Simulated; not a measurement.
Runs of the program on Hf. The structure is cubic, space group Fm-3m (No. 225). Conventional cell: a = 4.440 Å, b = 4.440 Å, c = 4.440 Å, α = 90.00°, β = 90.00°, γ = 90.00°. Hf (site symmetry m-3m) has 12 Hf at 3.14 Å as nearest neighbours. This isn't the form of Hf at room conditions, which is hcp.

```tsv
task	level	cell	k mesh	smearing	gap on the mesh (eV)	pressure (GPa)	relaxed volume (Å³/atom)
single point	PBE	as given	10 × 10 × 10	gaussian 0.027 eV	none	2.9	-
phonons	LDA	as given	7 × 7 × 7	fermi-dirac 0.05 eV	none	-	-
relaxation of cell and atoms	PBEsol+D4	relaxed	10 × 10 × 10	fermi-dirac 0.05 eV	none	0.0	(a)
relaxation of cell and atoms	RPBE+D3(BJ)	relaxed	10 × 10 × 10	fermi-dirac 0.05 eV	none	0.0	17.99
single point	PBE	as given	10 × 10 × 10	gaussian 0.028 eV	none	2.9	-
```

Alike in all rows: potentials or basis built-in PAW; no spin polarisation; cutoff (eV) 420.

Problem. Estimate the missing entries.

Solution. (a) 21.37.

Caveats: the PAW data sets come from PBE, with cores solved anew for the run's functional, which leaves a small shift of forces and pressure (some runs); the plane-wave basis is chosen anew once the cell has moved, so the energies of steps on either side of that aren't comparable (some runs); pairwise dispersion overbinds metals, which lowers pressure and volume (some runs); the volume moved by over 15 % (some runs); the volume moved by -18 % from the deposited cell, more than functionals usually miss (some runs).

A k mesh can miss the band edges, and the runs leave out spin-orbit coupling on Hf.

A gap of «none» marks a metal or a gap under the smearing width.

Wall-clock times: PBE single point (2 runs), 0.71 to 0.72 s each; LDA phonon run, 2.1 s; PBEsol+D4 cell relaxation, 4.1 s; RPBE+D3(BJ) cell relaxation, 5.1 s. They ran on 2 threads of Arm Neoverse V1. Launch command: `dft run input.yaml --threads 2 --pin off --max-ram 5632MiB --backend cpu --events-out ev --progress --plain --runs-dir out`. This isn't a like-for-like benchmark. The hosts were shared, and the program was a development build.
